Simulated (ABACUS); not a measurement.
**BaO in ABACUS: the effect of basis**

The system is BaO.

```xyz
2
Lattice="0.0000 2.7500 2.7500 2.7500 0.0000 2.7500 2.7500 2.7500 0.0000" Properties=species:S:1:pos:R:3 pbc="T T T"
Ba    0.0000    0.0000    0.0000
O     2.7500    2.7500    2.7500
```

Alike in all runs:

```yaml
Program: ABACUS 3.10.1
Task: single point
Functional: PBE
Potentials_or_basis: PseudoDojo NC SR 0.4.1 PBE standard
k_mesh: 6 × 6 × 6
Occupations: fermi-dirac, width 0.05 eV
Spin: no spin polarisation
```

**Question.** One run gave: gap on the mesh 1.83 eV; pressure 5.4 GPa. Which basis did it use?
A. TZDP
B. DZP
C. pw

**Answer.** B.

| basis | cutoff | gap on the mesh (eV) | pressure (GPa) |
| --- | --- | --- | --- |
| DZP | 1361 eV | 1.83 | 5.4 |
| TZDP | 1361 eV | 1.93 | 4.0 |
| pw | 1143 eV | 1.94 | 3.8 |

Caveats: this release of the barium file is off; spin-orbit coupling is left out, which moves the levels of the heavy elements; the atomic orbitals were generated for these runs and aren't a published set (some runs); the basis of atomic orbitals isn't converged, which shifts pressures, moduli and gaps (some runs).

A k mesh can miss the band edges.

Run times: 3 timed runs behind this (PBE single point; inputs of 2 atoms) took 3.4 to 9.7 s of wall time each, on 4 MPI ranks of Intel Xeon 6975P-C (Granite Rapids). The hosts were shared with other jobs, which can slow a run.
